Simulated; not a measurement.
Space group Pm-3m (No. 221). a = 4.439 Å, b = 4.439 Å, c = 4.439 Å, α = 90.00°, β = 90.00°, γ = 90.00°
| atom | site | symmetry | x | y | z |
| --- | --- | --- | --- | --- | --- |
| Ta | 3c | 4/mm.m | 0.0000 | 0.5000 | 0.5000 |
| Ta | 1a | m-3m | 0.0000 | 0.0000 | 0.0000 |
| C | 3d | 4/mm.m | 0.5000 | 0.0000 | 0.0000 |

Equation of state of this Ta4C3 structure (not necessarily the ground state), with shape and atoms relaxed at each volume where symmetry leaves them free. It has no gap at any of these volumes. Method: DFT PBE, scalar-relativistic, plane waves, PAW.

Plane waves to 420 eV, a k mesh through Γ of 8×8×8 on the computed 7-atom cell and Gaussian smearing (0.10 eV); no spin polarisation.

```json
{"V (Å³/atom)": "10.999", "E − E(largest V) (meV/atom)": "107.45", "P (GPa)": "48.78"}
{"V (Å³/atom)": "11.374", "E − E(largest V) (meV/atom)": "11.52", "P (GPa)": "33.61"}
{"V (Å³/atom)": "11.748", "E − E(largest V) (meV/atom)": "-51.49", "P (GPa)": "20.61"}
{"V (Å³/atom)": "12.123", "E − E(largest V) (meV/atom)": "-86.35", "P (GPa)": "9.50"}
{"V (Å³/atom)": "12.498", "E − E(largest V) (meV/atom)": "-97.10", "P (GPa)": "-0.01"}
{"V (Å³/atom)": "12.873", "E − E(largest V) (meV/atom)": "-87.27", "P (GPa)": "-8.16"}
{"V (Å³/atom)": "13.248", "E − E(largest V) (meV/atom)": "-59.77", "P (GPa)": "-15.13"}
{"V (Å³/atom)": "13.748", "E − E(largest V) (meV/atom)": "0.00", "P (GPa)": "-22.86"}
```

Problem. Fit a third-order Birch–Murnaghan equation to E(V).

Solution. V0 = 12.50 Å³/atom, B0 = 293 GPa, B0' = 4.2.

Spin-orbit coupling is left out, which matters for the bands of heavy elements.

Wall time of the runs with 7 atoms in the input, where recorded: PBE cell relaxation, 9.5 s on 2 threads of AMD EPYC 7R43 (Zen 3); PBE single point (7 runs), 12 to 18 s each on 2 threads of Intel Xeon at 2.5 GHz (Skylake/Cascade Lake). Launch command: `dft run input.yaml --threads 2 --pin off --max-ram 5120MiB --backend cpu --events-out ev --progress --plain --runs-dir out`. The times give a sense of scale, and aren't a controlled comparison. The hosts were shared, so the times are rough. The program was a development build.
